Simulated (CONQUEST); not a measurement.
Crystal: MnPd.

```
CELL_PARAMETERS angstrom
2.87700 0.00000 0.00000
0.00000 2.87700 0.00000
0.00000 0.00000 3.58500
ATOMIC_POSITIONS crystal
Pd 0.50000 0.50000 0.50000
Mn 0.00000 0.00000 0.00000
```

```yaml
Program: CONQUEST 1.3
Task: single point
Functional: PBE
Potentials_or_basis: PseudoDojo NC PBE, DZP, grid cutoff 150 Ha
k_mesh: 9 × 9 × 8
Occupations: fermi-dirac, width 0.05 eV
Spin: collinear spin, ferromagnetic start
Starting_moments: "[0.0, 4.0] μB"
```

On this cell: pressure 4.7 GPa; largest force under 0.003 eV/Å; net moment 4.40 μB per cell; site moments Pd +0.10; Mn +4.30 μB; band gap on the k mesh none (metal or under the smearing width).

The same run follows on a disturbed copy (atoms moved at random, drawn with an rms of 0.05 Å):

```
Pd Mn
1.0
     2.87700    0.00000    0.00000
     0.00000    2.87700    0.00000
     0.00000    0.00000    3.58500
Pd Mn
1 1
Direct
  0.51187 0.50194 0.50562
  0.00600 0.00659 0.00746
```

**Question.** What changes?

**Answer.** The energy (extrapolated to zero smearing) moves by +0.5 meV/atom; pressure 4.7 GPa; largest force 0.107 eV/Å; net moment 4.40 μB per cell; site moments Pd +0.10; Mn +4.30 μB; band gap on the k mesh none (metal or under the smearing width).

Forces in eV/Å, atoms in the order of the input:
```
Pd  -0.076  0.058  0.049
Mn   0.077 -0.059 -0.041
```

Stress tensor (GPa, compression positive):
```
 6.51 -0.06 -0.02
-0.06  6.53  0.01
-0.02  0.01  1.20
```

Caveats: moments can come out somewhat high in this basis; the basis of atomic orbitals isn't converged, which shifts pressures, moduli and gaps.

Timing: two timed runs behind this (PBE single point) took 5.6 min of wall time each, on one thread of AMD EPYC 7B13 (Zen 3). Launch command: `OMP_NUM_THREADS=1 Conquest`. The hosts were shared with other jobs.
